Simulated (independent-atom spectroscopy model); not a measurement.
## Simulated characterisation of Ga₂HgS₄

Density 5.002 g/cm³ (from a cell in the Crystallography Open Database); formula mass 468 g/mol; mass fractions Ga 29.8 %, Hg 42.8 %, S 27.4 %.

**Electron-excited X-ray lines.** Simulated for a thin foil from relativistic binary-encounter-Bethe cross sections with tabulated yields, Coster-Kronig feeding and branching; no absorption or detector response. Only a fixed set of main lines is modelled (Kα, Kβ; from Sc Lℓ, Lη, Lα, Lβ1-4,6,15, Lγ1-3; from Gd Mα and Mβ, which are rough), and Siegbahn partners within 80 eV are merged at their weighted mean. Lines under 0.5 % are left out.

Conditions: 200 keV beam, spectrum up to 40 keV.

Peaks as energy (keV) (assignment, relative intensity): 0.957 (Ga Lℓ, 2.7), 0.984 (Ga Lη, 1.1), 1.098 (Ga Lα1,2, 51.5), 1.125 (Ga Lβ1, 23.5), 1.193 (Ga Lβ3,4, 2.9), 2.195 (Hg Mα1,2, 42.4), 2.281 (Hg Mβ, 22.6), 2.307 (S Kα1,2, 100.0), 2.464 (S Kβ1,3, 6.2), 8.722 (Hg Lℓ, 1.4), 9.243 (Ga Kα1,2, 47.5), 9.899 (Hg Lα2, 2.8), 9.989 (Hg Lα1, 24.6), 10.263 (Ga Kβ1,3, 6.7), 11.561 (Hg Lβ4, 1.2), 11.824 (Hg Lβ1, 9.6), 11.923 (Hg Lβ2,15, 5.2), 11.992 (Hg Lβ3, 1.4), 13.830 (Hg Lγ1, 1.9).

**Photoelectron survey.** Simulated without chemical shifts from Dirac-Slater cross sections, dipole angular factors and TPP-2M paths; analyser transmission is flat. The TPP-2M gap parameter is set to 0, which shortens the paths if the solid is an insulator. Listed are full shells bound by more than 14 eV, with kinetic energy above 150 eV and area above 1 % of the strongest (a doublet is listed only if both partners pass the cuts on binding and kinetic energy, and then whole if its stronger partner passes 1 %); Auger lines and the 2s levels of N, O and F are left out, and shallow levels are bands in real solids.

Conditions: photon energy 1486.7 eV, 54.7° between source and analyser.

Peaks as binding energy (eV) (assignment, relative intensity): 18.7 (Ga 3d, 13.9), 64.5 (Hg 5p3/2, 7.4), 83.1 (Hg 5p1/2, 3.0), 99.9 (Hg 4f7/2, 64.7), 100.0 (Ga 3p3/2, 26.0), 103.5 (Ga 3p1/2, 13.5), 104.0 (Hg 4f5/2, 50.8), 127.0 (Hg 5s, 3.0), 159.5 (Ga 3s, 13.6), 162.5 (S 2p3/2, 26.1), 163.6 (S 2p1/2, 13.4), 230.9 (S 2s, 33.0), 358.8 (Hg 4d5/2, 64.3), 378.2 (Hg 4d3/2, 43.4), 576.6 (Hg 4p3/2, 27.4), 680.2 (Hg 4p1/2, 8.8), 802.2 (Hg 4s, 7.2), 1116.4 (Ga 2p3/2, 100.0), 1143.2 (Ga 2p1/2, 49.1), 1299.0 (Ga 2s, 19.2).

**Core-loss edges.** Calculated core-loss signals from Born partial cross sections, each subshell integrated from its own tabulated edge; fine structure, white lines and giant resonances are missing. Listed are K, p, d and f edges from 35 to 3200 eV; where a pair is split by more than 0.35 of the window only the lower edge is given, and overlap of windows is ignored.

Conditions: 200 keV beam, collection semi-angle 50 mrad, window 100 eV.

| edge (eV) | assignment | relative intensity | cross section (b) |
| --- | --- | --- | --- |
| 64 | Hg O2,3 | 37.5 | 80100 |
| 100 | Hg N6,7 | 11.5 | 24700 |
| 100 | Ga M2,3 | 19.2 | 20500 |
| 162 | S L2,3 | 100.0 | 53400 |
| 359 | Hg N4,5 | 1.6 | 3460 |
| 577 | Hg N3 | 0.45 | 971 |
| 1116 | Ga L2,3 | 1.3 | 1440 |
| 2295 | Hg M5 | 0.12 | 251 |
| 2472 | S K | 0.13 | 70.7 |
| 2847 | Hg M3 | 0.031 | 65.2 |

**X-ray fluorescence.** Simulated primary fluorescence of a thick homogeneous sample (Sherman equation, xraylib cascade cross sections); no secondary enhancement or detector response. Only a fixed set of main lines is modelled (Kα, Kβ; from Sc Lℓ, Lη, Lα, Lβ1-4,6,15, Lγ1-3; from Gd Mα and Mβ, which are rough), and Siegbahn partners within 80 eV are merged at their weighted mean. Lines under 1 keV or 0.3 % are left out.

Conditions: 22.163 keV photons, incidence 45°, take-off 45° from the surface.

```
energy (keV)  assignment  relative intensity  depth (μm)
       2.195    Hg Mα1,2                 1.6         1.3
       2.281       Hg Mβ                 1.0         1.4
       2.307     S Kα1,2                0.30         1.3
       8.722       Hg Lℓ                 4.3         9.7
       9.243    Ga Kα1,2               100.0          11
       9.899      Hg Lα2                10.8          12
       9.989      Hg Lα1                96.2          12
      10.263    Ga Kβ1,3                17.0          13
      10.647       Hg Lη                 1.2         9.1
      11.481      Hg Lβ6                 1.1          11
      11.561      Hg Lβ4                 5.5          11
      11.824      Hg Lβ1                54.3          11
      11.923   Hg Lβ2,15                18.3          11
      11.992      Hg Lβ3                 6.7          11
      13.830      Hg Lγ1                10.6          11
      14.158      Hg Lγ2                 1.5          11
      14.262      Hg Lγ3                 1.6          10
```

The depth is the 1/e sampling depth of each line in this geometry.
